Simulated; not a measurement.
Calculated ⁴³Ca NMR of the central transition for CaLa2S4

Cell: a computed structure from the Materials Project (it need not be an observed phase), atoms as given.

```cif
data_CaLa2S4
_symmetry_space_group_name_H-M 'I-42d'
_symmetry_Int_Tables_number 122
_cell_length_a 8.6821
_cell_length_b 8.6821
_cell_length_c 8.7419
_cell_angle_alpha 90.000
_cell_angle_beta 90.000
_cell_angle_gamma 90.000
loop_
_atom_site_label
_atom_site_type_symbol
_atom_site_symmetry_multiplicity
_atom_site_Wyckoff_symbol
_atom_site_fract_x
_atom_site_fract_y
_atom_site_fract_z
Ca Ca 4 a 0.0000 0.0000 0.0000
La La 8 d 0.8693 0.2500 0.6250
S S 16 e 0.5719 0.3195 0.8043
```

One atom of each set is listed; the run and its k-mesh use a cell of 14 atoms with edges of 7.54, 7.54, 7.54 Å.

The numbers come from a DFT calculation (r2SCAN, plane waves and PAW, scalar-relativistic, 500 eV cutoff, Γ-centred 5×5×5 k-points, Fermi–Dirac smearing 0.02 eV).

⁴³Ca has I = 7/2 and Q = -40.80 mb (Pyykkö 2018); at 9.4 T its Larmor frequency is ν₀ = 27.0 MHz. Only the quadrupole interaction is simulated: positions count from each site's isotropic chemical shift, and J coupling is left out, as are shift anisotropy and dipolar coupling, which fast spinning averages.

Task: What does the ⁴³Ca spectrum (fast magic-angle spinning) show for each site?

Result: 

```csv
site,first shell,C_Q (MHz),η,P_Q (MHz),δ_QIS (ppm),breadth (kHz)
Ca,8 S at 2.88–3.15 Å,-1.91,0.00,1.91,-12.8,0.741
```

δ_QIS = −(ν_Q²/30ν₀²)[I(I+1) − 3/4](1 + η²/3) × 10⁶ ppm with ν_Q = 3|C_Q|/[2I(2I−1)]; it falls as 1/B₀² in ppm, and the breadth as 1/B₀ in kHz.

An axis of threefold or higher order runs through Ca, so V_zz lies along it and η is zero.

Hardware: 1 thread of Arm Neoverse N1 (aarch64; 8 cores open to the job, memory cap 2.5 GiB, no GPU), a shared host with a load of 0.3 a core. Wall time 4.3 min, CPU time 4.3 min, peak memory 1.5 GiB.
